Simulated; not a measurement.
**CaC$_{2}$: what symmetry allows forces and stress to be**

```
Ca C
1.0
     4.21420    0.00000    0.00000
     0.00000    5.79246    0.00000
     0.00000    0.00000    3.86363
Ca C
2 4
Direct
  0.02520 0.99420 0.00000
  0.47480 0.49420 0.50000
  0.88706 0.57862 0.00000
  0.61294 0.07862 0.50000
  0.40575 0.92718 0.50000
  0.09425 0.42718 0.00000
```

All numbers below come from DFT PBE, scalar-relativistic, plane waves, PAW.

Settings: cutoff 420 eV, Γ-centred mesh 6×6×8 on the computed 6-atom cell, Gaussian smearing of 0.02 eV; no spin polarisation.

This distorted cell has space group Pmn2_1, with 4 operations.

Q: Without a calculation: in which directions can each atom feel a force?

A: A force must be left unchanged by every operation that keeps its atom in place, so it lies in the space that those operations leave fixed. Atoms that the group maps onto each other feel forces of one size.
```json
{"atom": "Ca1", "site symmetry": "m..", "operations at the site": "2", "equivalent to atom": "1", "allowed force (Cartesian)": "in the plane normal to (0.00, 0.00, 1.00)"}
{"atom": "Ca2", "site symmetry": "m..", "operations at the site": "2", "equivalent to atom": "1", "allowed force (Cartesian)": "in the plane normal to (0.00, 0.00, 1.00)"}
{"atom": "C3", "site symmetry": "m..", "operations at the site": "2", "equivalent to atom": "3", "allowed force (Cartesian)": "in the plane normal to (0.00, 0.00, 1.00)"}
{"atom": "C4", "site symmetry": "m..", "operations at the site": "2", "equivalent to atom": "3", "allowed force (Cartesian)": "in the plane normal to (0.00, 0.00, 1.00)"}
{"atom": "C5", "site symmetry": "m..", "operations at the site": "2", "equivalent to atom": "5", "allowed force (Cartesian)": "in the plane normal to (0.00, 0.00, 1.00)"}
{"atom": "C6", "site symmetry": "m..", "operations at the site": "2", "equivalent to atom": "5", "allowed force (Cartesian)": "in the plane normal to (0.00, 0.00, 1.00)"}
```

That leaves 6 independent force components of 18, tied by 1 condition that the forces sum to zero, so 5 remain. A relaxation in this cell that keeps the symmetry moves the atoms in these directions alone.

Q: And the stress tensor?

A: It must be invariant under the point group, which leaves 3 independent components: yz, xz, xy vanish.

Q: Do the computed values obey this?

A: Yes. Forces (eV/Å):
```
Ca1 -0.339  0.190  0.000
Ca2  0.339  0.190  0.000
C3  -0.948  0.652  0.000
C4   0.948  0.652  0.000
C5  -0.776 -0.842  0.000
C6   0.776 -0.842  0.000
```

Stress (GPa, compression positive, xx yy zz yz xz xy): 4.57 9.59 2.57 0.00 0.00 0.00. The program imposes the same operations on density, forces and stress, so this confirms the analysis and is no independent test of the calculation.

Cost: the PBE single point behind this (6 atoms in its input) took 38 s on one thread (processor not recorded). The program was a development build.
